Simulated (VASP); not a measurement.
Crystal: BiClO.

```
CELL_PARAMETERS angstrom
3.88551 0.00000 0.00000
0.00000 3.88551 0.00000
0.00000 0.00000 7.34890
ATOMIC_POSITIONS crystal
Bi 0.00000 0.50000 0.67096
Bi 0.50000 0.00000 0.32904
Cl 0.50000 0.00000 0.85280
Cl 0.00000 0.50000 0.14720
O 0.50000 0.50000 0.50000
O 0.00000 0.00000 0.50000
```

* Program: VASP 6.6.1
* Task: relaxation of cell and atoms
* Functional: PBE
* Dispersion: MBD
* Potentials or basis: VASP PAW PBE potentials, release 64 (Bi_d, Cl, O)
* Cutoff: 600 eV
* k mesh: 7 × 7 × 4
* Occupations: fermi-dirac, width 0.05 eV
* Spin: no spin polarisation

At the start: pressure 2.7 GPa; volume 18.49 Å³/atom.

Task: How do energy, volume and symmetry change on relaxing?

Result: Over 18 steps the energy falls by 4.7 meV/atom and the volume is 19.15 Å³/atom (+3.6 %); space group P4/nmm (No. 129, to 0.05 Å).

The path:
| step | energy change (eV) | largest force (eV/Å) | pressure (GPa) | volume (Å³) |
| --- | --- | --- | --- | --- |
| 1 | 0.0000 | 0.3639 | 2.67 | 110.95 |
| 2 | -0.0062 | 0.4604 | -2.09 | 115.97 |
| 3 | -0.0255 | 0.0925 | -0.02 | 113.62 |
| 4 | -0.0254 | 0.0731 | 0.07 | 113.52 |
| 5 | -0.0254 | 0.0664 | 0.12 | 113.46 |
| 6 | -0.0260 | 0.0339 | 0.11 | 113.64 |
| 7 | -0.0265 | 0.0484 | 0.02 | 114.06 |
| 8 | -0.0269 | 0.0453 | -0.04 | 114.22 |
| 9 | -0.0277 | 0.0392 | -0.22 | 114.70 |
| 10 | -0.0273 | 0.0821 | -0.54 | 115.66 |
| 11 | -0.0279 | 0.0351 | -0.34 | 114.99 |
| 12 | -0.0281 | 0.0302 | -0.25 | 114.97 |
| 13 | -0.0282 | 0.0149 | -0.02 | 114.90 |
| 14 | -0.0282 | 0.0152 | 0.01 | 114.89 |
| 15 | -0.0282 | 0.0140 | 0.03 | 114.89 |
| 16 | -0.0282 | 0.0138 | 0.02 | 114.89 |
| 17 | -0.0282 | 0.0126 | 0.03 | 114.90 |
| 18 | -0.0283 | 0.0075 | 0.05 | 114.92 |

Final structure:
```cif
data_structure
_symmetry_space_group_name_H-M 'P 1'
_symmetry_Int_Tables_number 1
_cell_length_a 3.9101
_cell_length_b 3.9101
_cell_length_c 7.5168
_cell_angle_alpha 90.000
_cell_angle_beta 90.000
_cell_angle_gamma 90.000
_cell_volume 114.92
loop_
_atom_site_label
_atom_site_type_symbol
_atom_site_fract_x
_atom_site_fract_y
_atom_site_fract_z
_atom_site_occupancy
Bi1 Bi 0.00000 0.50000 0.66947 1
Bi2 Bi 0.50000 0.00000 0.33053 1
Cl1 Cl 0.50000 0.00000 0.84904 1
Cl2 Cl 0.00000 0.50000 0.15096 1
O1 O 0.50000 0.50000 0.50000 1
O2 O 0.00000 0.00000 0.50000 1
```

The cell as given is a measured one (18.49 Å³/atom); PBE+MBD puts the equilibrium volume +3.6 % from it, thermal expansion not counted.

Time and hardware: the VASP run behind this (6 atoms in its input) took 14 min on one MPI rank of Intel Xeon Platinum 8488C (Sapphire Rapids). Launch command: `mpirun -np 1 vasp_std > vasp.out`. The host was shared with other jobs.
